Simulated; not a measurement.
**Mg$_{3}$Sc: what symmetry allows forces and stress to be**

```xyz
4
Lattice="4.4494 0.0451 -0.0451 0.0451 4.4494 -0.0451 -0.0451 -0.0451 4.4494" Properties=species:S:1:pos:R:3 pbc="T T T"
Mg    2.2656    2.2470   -0.0549
Mg    2.2018    0.0098    2.1838
Mg    0.0098    2.2204    2.2024
Sc   -0.0278   -0.0278    0.0278
```

All numbers below come from DFT PBE, scalar-relativistic, plane waves, PAW.

Settings: cutoff 420 eV, Γ-centred mesh 9×9×9 on the computed 4-atom cell, Gaussian smearing of 0.10 eV; no spin polarisation.

This distorted cell has space group R3, with 3 operations.

Question: Without a calculation: in which directions can each atom feel a force?

Answer: A force must be left unchanged by every operation that keeps its atom in place, so it lies in the space that those operations leave fixed. Atoms that the group maps onto each other feel forces of one size.
```tsv
atom	site symmetry	operations at the site	equivalent to atom	allowed force (Cartesian)
Mg1	1	1	1	any direction
Mg2	1	1	1	any direction
Mg3	1	1	1	any direction
Sc4	3.	3	4	along (0.58, 0.58, -0.58)
```

That leaves 4 independent force components of 12, tied by 1 condition that the forces sum to zero, so 3 remain. A relaxation in this cell that keeps the symmetry moves the atoms in these directions alone.

Question: And the stress tensor?

Answer: It must be invariant under the point group, which leaves 2 independent components: xx = yy, xx = zz, yy = zz, yz = xz. Further linear relations between components hold in this frame.

Question: Do the computed values obey this?

Answer: Yes. Forces (eV/Å):
```
Mg1 -0.116 -0.037  0.026
Mg2 -0.037 -0.026  0.116
Mg3 -0.026 -0.116  0.037
Sc4  0.178  0.178 -0.178
```

Stress (GPa, compression positive, xx yy zz yz xz xy): 2.22 2.22 2.22 0.93 0.93 -0.93. The program imposes the same operations on density, forces and stress, so this confirms the analysis and is no independent test of the calculation.

Spin polarisation was left out, and a magnetic state may lie lower.

Cost: the PBE single point behind this (4 atoms in its input) took 10 s of wall time on one thread (processor not recorded). The command was `dft run input.yaml --threads 1 --pin off --max-ram 1331MiB --backend cpu --events-out ev --progress --plain --runs-dir out`. The program was a development build.
